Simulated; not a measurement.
# RbCl: how the settings move a single-point run

How sensitive is a single-point run of RbCl to its settings? A reference run comes first, then one run with altered input.

Method: reference: DFT, PBE, all-electron LAPW, scalar-relativistic.

## 1. The system as given

The structure is cubic, space group Fm-3m (No. 225). Conventional cell: a = 6.548 Å, b = 6.548 Å, c = 6.548 Å, α = 90.00°, β = 90.00°, γ = 90.00°. Rb (site symmetry m-3m) has 6 Cl at 3.27 Å in its first shell of neighbours. Cl (site symmetry m-3m) has 6 Rb at 3.27 Å in its first shell of neighbours.

Coordinates:

```cif
data_structure
_symmetry_space_group_name_H-M 'P 1'
_symmetry_Int_Tables_number 1
_cell_length_a 4.6301
_cell_length_b 4.6301
_cell_length_c 4.6301
_cell_angle_alpha 60.000
_cell_angle_beta 60.000
_cell_angle_gamma 60.000
_cell_volume 70.19
loop_
_atom_site_label
_atom_site_type_symbol
_atom_site_fract_x
_atom_site_fract_y
_atom_site_fract_z
_atom_site_occupancy
Rb1 Rb 0.00000 0.00000 0.00000 1
Cl1 Cl 0.50000 0.50000 0.50000 1
```

## 2. The reference run

Contents of input.yaml:

```yaml
crystal:
  lattice:
    - [0.0, 3.274, 3.274]
    - [3.274, 0.0, 3.274]
    - [3.274, 3.274, 0.0]
  atoms:
    - { symbol: Rb, position: [0.0, 0.0, 0.0] }
    - { symbol: Cl, position: [0.5, 0.5, 0.5] }
kpoints:
  mp_grid: { grid: [7, 7, 7] }
scf:
  occupations: { method: cold, width: 0.15 }
hamiltonian:
  xc: pbe
  pseudopotentials: { kind: all_electron, lapw: { basis_error: 0.001 } }
output:
  forces: true
  stress: true
  eigenvalues: true
```

Command:

```
$ dft run input.yaml --threads 1 --pin off --max-ram 2048MiB --backend cpu --events-out ev --progress --plain --runs-dir out
```

## 3. Variant: mixing.algorithm anderson, mixing.beta 0.2, mixing.ndim 4, accuracy medium

input.yaml, as its differences from that of step 2:

```diff
@@ -12,2 +12,3 @@
   occupations: { method: cold, width: 0.15 }
+  mixing: { algorithm: anderson, beta: 0.2, ndim: 4 }
 hamiltonian:
@@ -19 +20,2 @@
   eigenvalues: true
+accuracy: medium
```

Before running it: what results should come out? Wanted: for each run, ending; energy change; pressure; gap; force.

**Answer**, as computed:

| run | ending | energy change | pressure (GPa) | gap (eV) | force (eV/Å) | cycles | time |
| --- | --- | --- | --- | --- | --- | --- | --- |
| reference | converged | 0 | 1.2 | 5.05 | 0.00 | 7 | 3.9 s |
| 1: mixing.algorithm anderson, mixing.beta 0.2, mixing.ndim 4, accuracy medium | converged | 0.0 meV/atom | 1.2 | 5.05 | 0.00 | 12 | 5.4 s |

Residual by cycle in the longest SCF loop of each run; runs are numbered as in the table. The quantity is the density residual dr2, in eV.

| cycle | reference | run 1 |
| --- | --- | --- |
| 1 | 0.533 | 0.533 |
| 2 | 0.0213 | 0.328 |
| 3 | 0.0127 | 0.0666 |
| 4 | 0.00229 | 0.0121 |
| 5 | 1.1e-4 | 0.0025 |
| 6 | 2.0e-6 | 1.5e-4 |
| 7 | 1.5e-8 | 1.3e-5 |
| 8 | - | 4.6e-6 |
| 9 | - | 2.6e-6 |
| 10 | - | 4.0e-7 |
| 11 | - | 1.6e-7 |
| 12 | - | 3.5e-8 |

**Reading.** With the changed mixing the energy agrees within 0.5 meV/atom. Cost: 12 SCF cycles against 7.

The gaps are Kohn-Sham values of a semilocal functional, not quasiparticle or optical gaps. Such gaps usually fall short of the measured ones.

Timing: of two timed runs behind this (inputs of 2 atoms), the shorter needed 3.9 s of wall time and the longer 5.4 s, on one thread of Arm Neoverse V1. The hosts were shared, so the times are rough. The program was a development build.
